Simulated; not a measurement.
The system is SnS.

```
Sn S
1.0
     0.00000    2.90000    2.90000
     2.90000    0.00000    2.90000
     2.90000    2.90000    0.00000
Sn S
1 1
Direct
  0.50000 0.50000 0.50000
  0.00000 0.00000 0.00000
```

Measurements of this composition are mostly on another form, of space group No. 62.

```yaml
Program: an electronic-structure code
Task: relaxation of cell and atoms
Functional: PBEsol
Dispersion: D4
Potentials_or_basis: built-in PAW
Cutoff: "420 eV (not typed: the program's choice for these potentials)"
k_mesh: 8 × 8 × 8
Occupations: fermi-dirac, width 0.05 eV
Spin: no spin polarisation
```

At the start: volume 24.39 Å³/atom.

Question: How do energy, volume and symmetry change on relaxing?

Answer: It ends after 5 steps and the volume is 23.10 Å³/atom (-5.3 %); space group Fm-3m (No. 225, to 0.05 Å).

The path:
```tsv
step	energy change (eV)	largest force (eV/Å)	volume (Å³)
1	0.0000	0.0000	48.78
2	-0.0183	0.0000	44.83
3	-0.0266	0.0000	46.32
4	-0.0267	0.0000	46.20
5	-0.0263	0.0000	46.20
```

Final structure:
```
CELL_PARAMETERS angstrom
0.00000 2.84808 2.84808
2.84808 0.00000 2.84808
2.84808 2.84808 0.00000
ATOMIC_POSITIONS crystal
Sn 0.50000 0.50000 0.50000
S 0.00000 0.00000 0.00000
```

Caveat: the plane-wave basis is chosen anew once the cell has moved, so the energies of steps on either side of that aren't comparable; the PAW data sets come from PBE, with cores solved anew for the run's functional, which leaves a small shift of forces and pressure.

Cost: the PBEsol+D4 cell relaxation behind this (2 atoms in its input) took 2.3 s of wall time on 2 threads of Intel Xeon 6975P-C (Granite Rapids), with a peak memory of 0.36 GiB. The command was `dft run input.yaml --threads 2 --pin off --max-ram 5632MiB --backend cpu --events-out ev --progress --plain --runs-dir out`. The host was shared, so the time is rough. The program was a development build.
